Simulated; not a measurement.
Method: DFT PBE, scalar-relativistic, plane waves, PAW. Settings: cutoff 420 eV, Γ-centred meshes no coarser than 0.19 Å⁻¹ for metals and 0.3 Å⁻¹ for insulators (2π included), Gaussian smearing.

All energies are static (0 K, no zero-point motion). Only the structures computed here compete, so a lower one can exist. The k mesh leaves about 4 meV/atom of noise in metals. No run is spin-polarised.

6 distinct structures were compared, and only named types are asked about.

Problem. Which is lower for MoP2, the Fe2P or the fluorite structure, and by how much?

Solution. The Fe2P structure, by 434 meV/atom. It takes 14.2 Å³/atom against 16.6.

Time and hardware: 9 of the runs behind this (PBE cell relaxation) took 2.9 s to 6.4 min of wall time each (median 84 s), on 1 to 4 threads of various Arm Neoverse and Intel Xeon processors (where recorded). Some shared hosts; development build.
